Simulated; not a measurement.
Something may be wrong with this calculation of SnSeS.

Contents of input.yaml:

```yaml
crystal:
  lattice:
    - [3.76020271, 0.0, 0.0]
    - [-1.880101355, 3.2564310702, 0.0]
    - [0.0, 0.0, 6.36402501]
  atoms:
    - { symbol: Sn, position: [0.3333333333, 0.6666666667, 0.00764606] }
    - { symbol: Se, position: [0.0, 0.0, 0.7577104] }
    - { symbol: S, position: [0.6666666667, 0.3333333333, 0.23464454] }
hamiltonian:
  xc: pbesol
  pseudopotentials: { kind: paw }
kpoints:
  mp_grid: { grid: [8, 8, 4] }
scf:
  occupations: { method: fermi_dirac, width: 0.05 }
  max_iter: 60
output:
  forces: true
  stress: true
  eigenvalues: true
relax:
  f_tol: 0.01
  max_steps: 40
  cell: { stress_tol: 0.05 }
basis:
  ecutwfc: "30 meV"
```

Potentials or basis: built-in PAW.

Command:

```sh
$ dft run input.yaml --threads 2 --pin off --max-ram 5632MiB --backend cpu --events-out ev --progress --plain --runs-dir out
```

Output:

```text
Error: inconsistent input (basis.ecutwfc, kpoints): the smallest per-k basis holds n_pw = 0 plane waves (k-point 1, counted from 0 among those solved) but the deck needs at least 19 band(s) per channel, and no run solves more bands than the smallest per-k basis has plane waves; raise basis.ecutwfc until the smallest per-k basis, which caps the automatic band count, holds at least 19 plane waves
```

Task: What happened, and what is wrong with the input?

Result: The program refused the input. The input holds a flaw that was put in on purpose: a cutoff in the wrong unit (basis.ecutwfc = 30 meV).

A sound run on the same cell differs in these lines of the main input:
```diff
@@ -17 +16,0 @@
-  max_iter: 60
@@ -26,2 +24,0 @@
-basis:
-  ecutwfc: "30 meV"
```
